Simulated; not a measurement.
Crystal: MgSe.

```xyz
2
Lattice="0.0000 2.7255 2.7255 2.7255 0.0000 2.7255 2.7255 2.7255 0.0000" Properties=species:S:1:pos:R:3 pbc="T T T"
Se    2.8243    2.6425    2.7736
Mg   -0.0469   -0.0385   -0.0181
```

The cell isn't the ideal one: atoms moved at random, drawn with an rms of 0.1 Å.

| Item | Value |
| --- | --- |
| Program | unnamed code |
| Task | relaxation of the atoms |
| Functional | PBEsol |
| Potentials or basis | built-in PAW polarizable |
| Cutoff | 420 eV (not typed: the program's choice for these potentials) |
| k mesh | 7 × 7 × 7 |
| Occupations | gaussian, width 0.025 eV |
| Spin | no spin polarisation |

At the start: volume 20.25 Å³/atom.

Q: Where does the relaxation end?

A: Over 5 steps the energy falls by 17.4 meV/atom; space group Fm-3m (No. 225, to 0.05 Å).

Step by step:
| step | energy change (eV) | largest force (eV/Å) |
| --- | --- | --- |
| 1 | 0.0000 | 0.4339 |
| 2 | -0.0259 | 0.2103 |
| 3 | -0.0347 | 0.0032 |
| 4 | -0.0347 | 0.0033 |
| 5 | -0.0347 | 0.0033 |

Final structure:
```
CELL_PARAMETERS angstrom
0.00000 2.72550 2.72550
2.72550 0.00000 2.72550
2.72550 2.72550 0.00000
ATOMIC_POSITIONS crystal
Se 0.48674 0.51887 0.49090
Mg 0.98696 0.01842 0.99083
```

Caveat: the PAW data sets come from PBE, with cores solved anew for the run's functional, which leaves a small shift of forces and pressure; the thresholds are loose for stress.

Cost: the PBEsol relaxation behind this (2 atoms in its input) took 64 s on one thread of Arm Neoverse V2, with a peak memory of 0.48 GiB. Command: `dft run input.yaml --threads 1 --pin off --max-ram 2560MiB --backend cpu --events-out ev --progress --plain --runs-dir out`. The host was shared, and the program was a development build.
